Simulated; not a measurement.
Free-standing chains of the atoms of CoN, named by their start (strip: triangular double chain, ladder: square double chain); atoms and period are relaxed, and energies count from relaxed bulk CoN (F-43m, 9.58 Å³/atom, gap on the mesh 0.00 eV).

These are results of DFT PBE, scalar-relativistic, plane waves, PAW, not measurements.

Settings: cutoff 420 eV, Γ-centred mesh 1×1×22 on the computed 2-atom cell, Gaussian smearing of 0.05 eV; collinear spin from starting moments 1.5 0.5 μB.

Start (zigzag chain):

```
CELL_PARAMETERS angstrom
9.70000 0.00000 0.00000
0.00000 9.30000 0.00000
0.00000 0.00000 2.97988
ATOMIC_POSITIONS crystal
Co 0.46160 0.50000 0.00000
N 0.53840 0.50000 0.50000
```

**Question.** Give the relaxed structure and its energy.

**Answer.** The free energy falls by 14 meV/atom.

* excess energy (eV per host atom): 1.438
* period (Å): 2.872
* gap on the mesh (eV): 0
* highest filled level or Fermi level under vacuum (eV): 5.31
* size of the moment (μB per cell): 1.27

Relaxed structure:
```xyz
2
Lattice="9.7000 0.0000 0.0000 0.0000 9.3000 0.0000 0.0000 0.0000 2.8721" Properties=species:S:1:pos:R:3 pbc="T T T"
Co    4.4485    4.6500    0.0000
N     5.2515    4.6500    1.4360
```

The cell holds one magnetic atom, so it can only be ferromagnetic; an antiferromagnetic order may lie lower.

Each run keeps its start's symmetry and one magnetic start, so lower states can exist.

Time: 38 s on 2 threads of Intel(R) Xeon(R) 6975P-C (Granite Rapids), with other jobs on the host, peak memory 0.57 GiB.